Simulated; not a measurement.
CaCl₂: how the k-point mesh moves the results

The calculation used DFT r2SCAN, scalar-relativistic, plane waves, PAW.

```
Ca Cl
1.0
     0.00000    3.35497    3.35497
     3.35497    0.00000    3.35497
     3.35497    3.35497    0.00000
Ca Cl
1 2
Direct
  0.00000 0.00000 0.00000
  0.25000 0.25000 0.25000
  0.75000 0.75000 0.75000
```

```json
{
  "plane-wave cutoff": "500 eV",
  "occupation rule": "Gaussian smearing, 0.02 eV",
  "spin treatment": "unpolarised"
}
```

The atoms stay fixed while the k-point mesh is varied. ΔE is the energy extrapolated to zero smearing, less that of the reference run (8×8×8). The cell isn't necessarily relaxed at this level. The meshes are Γ-centred. Pressure is positive in compression.

(1) One run gave ΔE = 10.8 meV/atom and P = 0.02 GPa. Which k-point mesh did it use, of 1×1×1, 2×2×2, 4×4×4, 6×6×6?

## Answers

(1) 2×2×2. All runs:

```
 mesh  ΔE (meV/atom) P (GPa) gap on mesh (eV) irreducible points
1×1×1            501     2.48             6.192                   1
2×2×2           10.8     0.02             5.353                   3
4×4×4           0.02    -0.18             5.368                   8
6×6×6           0.00    -0.18             5.368                  16
8×8×8           0.00    -0.18             5.368                  29
```

This fluorite-type form isn't the usual stable structure of the compound.

Run times: 5 timed runs behind this (r2SCAN single point; inputs of 3 atoms) took 0.9 to 2.9 s of wall time each (median 1.4 s), on 2 threads (processor not recorded). The program was a development build.
